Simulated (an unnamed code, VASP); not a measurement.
# Cross-check of GaP between VASP and the unnamed code, part 2 of 2

Aim: how closely do two programs agree when they are given the same cell, functional and k mesh? The cell is taken from a series of runs on this material, whose earlier steps may have relaxed, scaled, displaced or heated it; both programs get it as it stands.

VASP 6.6.1 and the unnamed code.

So far, gap on the k-mesh: step 4 (side by side) 1.46.

**5. The unnamed code: single point, PBE, spin-orbit coupling**

Level of this step: the unnamed code beside VASP: Kohn-Sham DFT, plane waves, PBE, spin-orbit coupling (unnamed code).

With cell and atoms fixed, the geometry can't cause a difference; cores, projectors, grids and the points listed under the comparison can.

The cell is taken from a series of runs on this material, whose earlier steps may have relaxed, scaled, displaced or heated it; both programs get it as it stands.

Contents of input.yaml:

```yaml
crystal:
  lattice:
    - [0.0, 2.72525, 2.72525]
    - [2.72525, 0.0, 2.72525]
    - [2.72525, 2.72525, 0.0]
  atoms:
    - { symbol: Ga, position: [0.0, 0.0, 0.0] }
    - { symbol: P, position: [0.75, 0.75, 0.75] }
kpoints:
  mp_grid: { grid: [7, 7, 7] }
scf:
  occupations: { method: fixed }
hamiltonian:
  xc: pbe
  pseudopotentials: { kind: paw_fr }
magnetization:
  noncollinear: true
  spin_orbit: true
output:
  optics:
    e_range: [0, 20]
    de: 0.05
    sigma: 0.1
    nscf_kmesh: { grid: [10, 10, 10] }
    bands: { spectra_wanted_up_to: 20 }
```

Started as:

```bash
$ dft run input.yaml --threads 4 --pin off --max-ram 8192MiB --backend cpu --events-out ev --progress --plain --runs-dir out
```

Numbers of over 12 decimals in the logs are rounded to 6 here.

The program printed:

```text
[...]
non-collinear run that drives no moment, with spin-orbit: no starting moment large enough to seed its density (crystal.atoms[].spin), no starting occupations that ask for one, no magnetisation constraint and no magnetic field, so the semilocal B_xc is pinned to zero
Crystal: 2 atoms, lattice volume = 40.481 Å³
Basis set: ecut = 420 eV, 749 PW (Γ)
[...]
k-point 0: bands = [... 14 lower, 7.1153, 7.1153, 7.1153, 7.1153, 8.9159, 8.9159, 10.8589, 10.8589, ... 4 higher]
  k-point 1: bands = [... 14 lower, 6.7684, 6.7684, 6.8268, 6.8307, 9.5374, 9.5374, 11.3463, 11.3463, ... 4 higher]
  k-point 2: bands = [... 14 lower, 6.2777, 6.2777, 6.3418, 6.3460, 9.1258, 9.1258, 11.8390, 11.8390, ... 4 higher]
  k-point 19: bands = [... 14 lower, 3.1964, 3.2171, 4.2780, 4.3037, 10.6183, 10.6309, 12.3939, 12.4099, ... 4 higher]
[key lines of the parts left out:]
SCF converged after 9 iterations
Magnetization: |M| = 0.0000 μB,  M = (+0.0000, +0.0000, +0.0000) μB
Free energy (F): -4539.628155 eV
Fermi energy:    7.115325 eV
```

Wall time 42 s (4 threads of Arm Neoverse V2, shared host); peak memory 1.1 GiB.

**6. VASP: single point, PBE, spin-orbit coupling**

The same cell, functional and mesh now go to VASP, with its own data sets.

Contents of INCAR:

```
SYSTEM = GaP
PREC = Accurate
ENCUT = 400
EDIFF = 1E-06
NELM = 200
ISMEAR = 0
SIGMA = 0.01
LREAL = .FALSE.
ALGO = Normal
GGA = PE
LNONCOLLINEAR = .TRUE.
MAGMOM = 0 0 0 0 0 0
NBANDS = 30
GGA_COMPAT = .FALSE.
LASPH = .TRUE.
LSORBIT = .TRUE.
LORBIT = 11
LWAVE = .FALSE.
LCHARG = .FALSE.
ISIF = 2
EFERMI = MIDGAP
```

Contents of POSCAR:

```
GaP
1.0
    0.0000000000      2.7252500000      2.7252500000
    2.7252500000      0.0000000000      2.7252500000
    2.7252500000      2.7252500000      0.0000000000
Ga P
1 1
Direct
    0.0000000000      0.0000000000      0.0000000000
    0.7500000000      0.7500000000      0.7500000000
```

Contents of KPOINTS:

```
Automatic mesh
0
Gamma
7 7 7
0 0 0
```

PAW data sets: Ga_d and P (PBE family, release 64).

Started as:

```bash
$ mpirun -np 1 vasp_ncl
```

The program printed:

```text
[banner, memory and clock lines left out]
running    1 mpi-ranks, on    1 nodes
[...]
LDA part: xc-table for (Slater+PW92), standard interpolation
 POSCAR, INCAR and KPOINTS ok, starting setup
[...]
entering main loop
       N       E                     dE             d eps       ncg     rms          rms(c)
DAV:   1     0.117555462074E+03    0.11756E+03   -0.72661E+03  1960   0.152E+03
DAV:   2     0.576354831109E+01   -0.11179E+03   -0.10548E+03  1908   0.387E+02
DAV:   3    -0.889110953179E+01   -0.14655E+02   -0.14480E+02  2142   0.106E+02
DAV:   4    -0.937575365513E+01   -0.48464E+00   -0.48376E+00  2172   0.209E+01
[...]
DAV:  11    -0.911743857963E+01   -0.75070E-04   -0.11584E-04  2072   0.159E-01    0.141E-02
DAV:  12    -0.911745816967E+01   -0.19590E-04   -0.37405E-05  1996   0.493E-02    0.866E-03
DAV:  13    -0.911745827730E+01   -0.10763E-06   -0.13693E-06  2114   0.101E-02
   1 F= -.91174583E+01 E0= -.91174583E+01  d E =0.000000E+00  mag=     0.0000     0.0000    -0.0000
```

From OUTCAR (step 6):

```text
  Total        0.5533912      0.5533912      0.5533912      0.0000000      0.0000000      0.0000000
  in kB       21.9025048     21.9025048     21.9025048      0.0000000      0.0000000      0.0000000
  external PRESSURE =      21.9025048 kB  Pullay stress =       0.0000000 kB

 POSITION                                       TOTAL-FORCE (eV/Angst)
 -----------------------------------------------------------------------------------
      0.00000      0.00000      0.00000        -0.000000     -0.000000     -0.000000
      4.08788      4.08788      4.08788         0.000000      0.000000      0.000000
 -----------------------------------------------------------------------------------
    total drift:                               -0.000001     -0.000001     -0.000001

  FREE ENERGIE OF THE ION-ELECTRON SYSTEM (eV)
  ---------------------------------------------------
  free  energy   TOTEN  =        -9.1174582773 eV

  energy  without entropy=       -9.1174582773  energy(sigma->0) =       -9.11745828

 magnetization (x)
# of ion       s       p       d       tot
------------------------------------------
    1       -0.000  -0.000  -0.000  -0.000
    2       -0.000   0.000   0.000  -0.000
--------------------------------------------------
tot         -0.000  -0.000  -0.000  -0.000

 magnetization (y)
# of ion       s       p       d       tot
------------------------------------------
    1        0.000   0.000  -0.000  -0.000
    2        0.000   0.000   0.000   0.000
--------------------------------------------------
tot          0.000   0.000  -0.000   0.000

 magnetization (z)
# of ion       s       p       d       tot
------------------------------------------
    1       -0.000  -0.000   0.000  -0.000
    2       -0.000   0.000   0.000  -0.000
--------------------------------------------------
tot         -0.000   0.000   0.000  -0.000

[... 1 part as in an earlier step ...]

[... 2 further parts left out ...]
[key lines of the parts left out:]
E-fermi :   5.4627
```

The run ends at a pressure of 2.19 GPa.

**7. Side by side**

What differs besides the data sets and the points named for the pairs above, as far as they apply: spin-orbit coupling enters by fully relativistic files in the unnamed code and inside the spheres in VASP. Total energies have different zeros and are not compared.

Both answers:

```
              quantity  unnamed  VASP  difference
gap on the k mesh (eV)   1.563  1.563       0.000
```

A gap on the mesh is an upper bound, since the band edges may lie between its points.

**8. Summary of results**

```json
{"difference in gap on the k mesh (single point, PBEsol)": "-0.0015 eV", "difference in gap on the k mesh (single point, PBE, spin-orbit coupling)": "1.1e-4 eV"}
```

In words: The difference in gap on the k mesh is -0.0015 eV (single point, PBEsol), within the 0.08 eV picked in this series as the mark of a large difference. Such differences can come from data sets, numerical settings and the points named under the comparisons, not from the functional's error against experiment.

[Lines on the potential files, build, host, timing and source positions are cut from VASP's logs without a mark.]

[Logs are printed without paths, hosts, clocks, repeated set-up lines and the standing remarks that a program may print on its own settings, such as how far it seeks lower states.]

[Hosts, paths, dates, database ids (printed as entryN), source tags and the programs' standing remarks are cut or masked in the printed files.]

[VASP runs that did not converge can be left out without a line of their own.]
